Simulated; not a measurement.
## NaAlGe: settings compared

The command:

```bash
dft run input.yaml --threads 1 --pin off --max-ram 2560MiB --backend cpu --events-out ev --progress --plain --runs-dir out
```

The input file (plane waves):

```yaml
crystal:
  lattice:
    - [4.171491, 0.0, 0.0]
    - [0.0, 4.171491, 0.0]
    - [0.0, 0.0, 7.440362]
  atoms:
    - { symbol: Na, position: [0.25, 0.25, 0.618] }
    - { symbol: Na, position: [0.75, 0.75, 0.382] }
    - { symbol: Ge, position: [0.25, 0.25, 0.217] }
    - { symbol: Ge, position: [0.75, 0.75, 0.783] }
    - { symbol: Al, position: [0.75, 0.25, 0.0] }
    - { symbol: Al, position: [0.25, 0.75, 0.0] }
  symmetry: { tolerance: 0.0003 }
kpoints:
  mp_grid: { grid: [4, 4, 3], shift: [0, 0, 0] }
magnetization:
  spin_polarized: false
scf:
  occupations: { method: fermi_dirac }
hamiltonian:
  pseudopotentials: { kind: paw }
  xc: pbe
basis:
  ecutwfc: 420
output:
  forces: true
  stress: true
  eigenvalues: true
```

Origin of the cell: a database entry, scaled a little.

The smearing width isn't typed, so it takes its default of 0.1 eV.

Output of this run (shortened):

```
Pseudopotentials: kind: paw
Pseudopotential: Na, paw, valence charge 9, recommended cutoff 420 eV (normal), Na.paw
Pseudopotential: Ge, paw, valence charge 14, recommended cutoff 420 eV (normal), Ge.paw
Pseudopotential: Al, paw, valence charge 3, recommended cutoff 420 eV (normal), Al.paw
Functional definition: PBE
  exchange = pbe_x(kappa = kappa, mu = beta*pi^2/3)
  correlation = pbe_c(beta = beta)
Crystal: 6 atoms, lattice volume = 129.472 Å³
Basis set: ecut = 420 eV, 2513 PW (Γ), exchange–correlation on 60×60×100 points (8 copies of the dense FFT grid, shifted against one another)
Bands: 32, of which v1, the nominal top of the filled ones, is band 26 counted from 1 (25 counted from 0)
Symmetry: 16 space group operations
Space group: P4/nmm (ITA 129), of the structure as read, at distance tolerance 1.5e-3 Å
[… 7 lines left out …]
Initial density: superposition of atomic densities (neutral atoms: chi_scale 0, normalization atom), corrected by the library's trained network
Functional: x = pbe(κ = 0.804, μ = 0.219515), c = pbe(β = 0.066725)
SCF iter   1: F=—  HF=-12638.787393 eV  Δρ=1.74e-3  dr2=1.48e-2
SCF iter   2: F=—  HF=-12638.784586 eV  Δρ=1.07e-3  dr2=6.67e-3
SCF iter   3: F=—  HF=-12638.784183 eV  Δρ=8.23e-4  dr2=1.41e-3
SCF iter   4: F=—  HF=-12638.783313 eV  Δρ=3.08e-4  dr2=2.78e-4
SCF iter   5: F=—  HF=-12638.783205 eV  Δρ=1.10e-4  dr2=3.80e-5
SCF iter   6: F=—  HF=-12638.783270 eV  Δρ=7.14e-5  dr2=5.26e-6
SCF iter   7: F=—  HF=-12638.783267 eV  Δρ=2.16e-5  dr2=5.79e-7
SCF iter   8: F=-12638.783267 eV  HF=-12638.783267 eV  Δρ=7.36e-6  dr2=6.29e-8
SCF 1 converged in 8 iterations: F = -12638.783267 eV  dr2 = 6.29e-8
SCF converged after 8 iterations
Free energy (F): -12638.783267 eV
Harris-Foulkes:  -12638.783267 eV  (|F-HF|=6.38e-8)
Internal energy: -12638.719843 eV  (E = F + TS)
E sigma→0 (E₀):  -12638.751555 eV
Entropy (-TS):   -0.063424 eV (-10.571 meV/atom)
Fermi energy:    6.555391 eV
--- Per-component energies (eV) ---
  E_band       = -727.716950
  E_kinetic    = 509.715120
  E_local      = -7854.570468  (includes V_loc(G=0)·N_el)
  E_nonlocal   = 1086.110569
  E_hartree    = 3264.471055
  E_xc         = -308.558219
  E_vxc        = -287.334934  (∫ρ·V_xc dr)
  E_paw        = -5499.267007  (= ΣΔE_a)
  E_vpaw       = -710.599260  (= ΣTr[D̂ρ^β])
  E_aug_tail   = 0.000560  (compensation charges beyond the density's cutoff)
  E_ewald      = -3836.621453
  E_smearing   = -0.063424  (= −TS)
  Σ components = -12638.783267   (vs F -12638.783267, Δ=0.00e0)
--- Forces (eV/Å), atoms counted from 1 ---
  atom   1  Na     0.000000     0.000000     0.388051
  atom   2  Na     0.000000     0.000000    -0.388051
  atom   3  Ge    -0.000000     0.000000    -0.362469
  atom   4  Ge    -0.000000     0.000000     0.362469
  atom   5  Al     0.000000     0.000000    -0.000000
  atom   6  Al     0.000000     0.000000     0.000000
  max |Σ_I F_I| component: 9.71e-17 eV/Å
--- Stress (GPa, compression-positive) ---
        0.761538       0.000000       0.000000
        0.000000       0.761538       0.000000
        0.000000       0.000000      -1.136764
  P = ⅓ Tr σ = 0.1288 GPa (1.288 kbar)
```

The same input was run again with these changes:

1. `basis.ecutrho_ratio` default → 8
2. `scf.mixing.algorithm` default → anderson; `scf.mixing.beta` default → 0.05; `scf.algorithm` default → density_mixing; `magnetization` { spin_polarized: false } → { spin_polarized: true } (starts: random); typed moments: Na1 1, Na2 2, Ge3 -4, Ge4 -1, Al5 0.5, Al6 4
3. `scf.eigensolver.kind` default → davidson; `basis.precision` default → f64; `scf.occupations.width` default → 0.001

```tsv
run	end	SCF iterations	P (GPa)	max force component (eV/Å)	moment (μB)	ΔE(σ→0) (meV/atom)
base	converged	8	0.13	0.388	–	0
1	converged	8	0.13	0.388	–	0.00
2	converged	44	0.13	0.388	0.00	0.00
3	converged	7	0.01	0.381	–	0.54
```

Energies are compared only where functional, datasets, charge and starting cell are the same.

Caveats of the base run: the k mesh is coarse if the cell is a metal.

Run 2: a starting moment was lost.

The base run took 3 s on 1 thread of Arm Neoverse V2, on a shared host, peak memory 0.36 GiB, from the program's own first density.
